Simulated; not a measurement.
CaO with Cd replacing Ca: Gradients around a point defect

Defect: Cd replacing Ca, neutral cell, 54 atoms; a supercell of CaO (rock salt type, Fm-3m) built from a structure deposited in the COD, with the ions relaxed around the defect (PBE).

```xyz
54
Lattice="0.0000 7.2195 7.2195 7.2195 0.0000 7.2195 7.2195 7.2195 0.0000" Properties=species:S:1:pos:R:3 pbc="T T T"
Cd    0.0000    0.0000    0.0000
Ca    2.3993    2.3993    0.0000
Ca    4.8202    4.8202    0.0000
Ca    2.3993    0.0000    2.3993
Ca    4.8124    2.4071    2.4071
Ca    7.2195    4.8202    2.3993
Ca    4.8202    0.0000    4.8202
Ca    7.2195    2.3993    4.8202
Ca    9.6266    4.8124    4.8124
Ca    0.0000    2.3993    2.3993
Ca    2.4071    4.8124    2.4071
Ca    4.8202    7.2195    2.3993
Ca    2.4071    2.4071    4.8124
Ca    4.8124    4.8124    4.8124
Ca    7.2195    7.2195    4.8193
Ca    4.8202    2.3993    7.2195
Ca    7.2195    4.8193    7.2195
Ca    9.6197    7.2195    7.2195
Ca    0.0000    4.8202    4.8202
Ca    2.3993    7.2195    4.8202
Ca    4.8124    9.6266    4.8124
Ca    2.3993    4.8202    7.2195
Ca    4.8193    7.2195    7.2195
Ca    7.2195    9.6197    7.2195
Ca    4.8124    4.8124    9.6266
Ca    7.2195    7.2195    9.6197
Ca    9.6266    9.6266    9.6266
O     2.4057    2.4057    2.4057
O     4.8138    4.8138    2.4057
O     7.2195    7.2195    2.4321
O     4.8138    2.4057    4.8138
O     7.2195    4.8130    4.8130
O     9.6260    7.2195    4.8130
O     7.2195    2.4321    7.2195
O     9.6260    4.8130    7.2195
O    12.0069    7.2195    7.2195
O     2.4057    4.8138    4.8138
O     4.8130    7.2195    4.8130
O     7.2195    9.6260    4.8130
O     4.8130    4.8130    7.2195
O     7.2195    7.2195    7.2195
O     9.6260    9.6260    7.2195
O     7.2195    4.8130    9.6260
O     9.6260    7.2195    9.6260
O    12.0333    9.6252    9.6252
O     2.4321    7.2195    7.2195
O     4.8130    9.6260    7.2195
O     7.2195   12.0069    7.2195
O     4.8130    7.2195    9.6260
O     7.2195    9.6260    9.6260
O     9.6252   12.0333    9.6252
O     7.2195    7.2195   12.0069
O     9.6252    9.6252   12.0333
O    12.0333   12.0333   12.0333
```

Atom numbers follow the list; atoms alike are taken as one site, whose name carries the number of the first.

The defect sits at fractional position (0.0000, 0.0000, 0.0000).

Computed with an electronic-structure code: DFT, PBE, plane waves and PAW, scalar-relativistic, 420 eV cutoff, Γ-centred 2×2×2 k-points, Fermi–Dirac smearing 0.01 eV.

Conventions: |V_zz| ≥ |V_yy| ≥ |V_xx|, η = (V_xx − V_yy)/V_zz, C_Q = eQV_zz/h.

Moments used: Q(17O) = -25.58 mb; Q(43Ca) = -40.80 mb. A dash for C_Q marks nuclei without such a moment.

(1) List the sites by distance from the defect with their parameters.

Answers

(1) The run is not spin-polarised.

| site | atoms alike | distance (Å) | to the next image (Å) | V_zz (10²¹ V/m²) | η | C_Q (MHz) |
| --- | --- | --- | --- | --- | --- | --- |
| Cd | 1 | 0.00 | 10.21 | 0.00 | – | – |
| O30 | 6 | 2.43 | 8.66 | 3.48 | 0.00 | -2.15 |
| Ca2 | 12 | 3.39 | 6.82 | 0.060 | 0.87 | -0.059 |
| O28 | 8 | 4.17 | 7.22 | 0.038 | 0.00 | -0.024 |
| Ca15 | 6 | 4.82 | 7.61 | 0.17 | 0.00 | -0.163 |
| O32 | 12 | 5.38 | 5.38 | -0.038 | 0.85 | 0.024 |
| Ca5 | 8 | 5.89 | 5.89 | 0.026 | 0.00 | -0.025 |
| O41 | 1 | 7.22 | 7.22 | 0.00 | – | 0 |

In the pure host every site is cubic and has no gradient, so all of these come from the defect and its images; values under about 0.05 can also be noise of the relaxation.

The impurity has 6 O at 2.43 Å.

The defect repeats with the cell of 54 atoms, so it feels its images. O32, Ca5 and O41 lie about as near to a second image as to the first, so V_zz and η there (zeros too) aren't those beside a lone defect. The relaxation keeps the site symmetry m-3m of the start, so the impurity can't leave its site; a start off the site could end lower. Without spin–orbit coupling (the program notes it for Cd) the gradients can shift by some per cent, and by up to a factor of two, as the program warns. Where η is near 1 the sign of V_zz means little.

Timing: the run behind this (54 atoms in its input) took 3 min of wall time on one thread of Arm Neoverse V1, with a peak memory of 1.7 GiB. The command was `dft run input.yaml --threads 1 --pin off --max-ram 3072MiB --backend cpu --events-out ev --progress --plain --runs-dir out`. The machine was shared, so the time is rough. The program was a development build.
